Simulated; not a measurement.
YPt₂: do energies and stresses tell the same story?

Theory: DFT PBE, scalar-relativistic, plane waves, PAW.

Settings: cutoff 420 eV, Γ-centred mesh 8×8×8 on the computed 6-atom cell, Gaussian smearing of 0.10 eV; no spin polarisation.

Relaxed cell: Fd-3m, a = 7.695 Å, b = 7.695 Å, c = 7.695 Å, α = 90.00°, β = 90.00°, γ = 90.00°, 6 atoms in the primitive cell. Whether it is the stable form of this composition wasn't checked.

Energies at zero smearing and pressures from the stress tensor, at volumes with shape and atoms relaxed:
| V (Å³/atom) | E − E(first) (meV/atom) | P (GPa) |
| --- | --- | --- |
| 16.709 | 0.00 | 28.38 |
| 17.278 | -84.24 | 19.29 |
| 17.848 | -138.88 | 11.68 |
| 18.417 | -168.72 | 5.31 |
| 18.987 | -177.80 | -0.03 |
| 19.557 | -169.50 | -4.49 |
| 20.126 | -146.65 | -8.22 |
| 20.886 | -97.68 | -12.25 |

Problem. Check P = −dE/dV between neighbouring volumes, and get the bulk modulus from the pressures alone.

Solution. With 1 eV/Å³ = 160.2 GPa:
```csv
middle V (Å³/atom),−ΔE/ΔV (GPa),mean P (GPa)
16.993,23.695,23.833
17.563,15.369,15.484
18.133,8.393,8.493
18.702,2.554,2.640
19.272,-2.336,-2.259
19.842,-6.426,-6.355
20.506,-10.331,-10.234
```

The two differ by 0.14 GPa at most. The mean of two end pressures misses the average over a step by about ΔV² P″/12, up to 0.13 GPa here; with that taken off 0.01 GPa remains. Around V = 18.987 Å³/atom, the two neighbours give B = −V ΔP/ΔV = 18.987 × 9.80 / 1.139 = 163.3 GPa, against B0 = 162.5 GPa from the Birch–Murnaghan fit of the energies.

Spin–orbit coupling is left out, which can shift energies with elements as heavy as these.

Cost: 9 runs of about 2.7 core-minutes in all, on Intel Xeon Platinum 8488C (Sapphire Rapids) (shared hosts).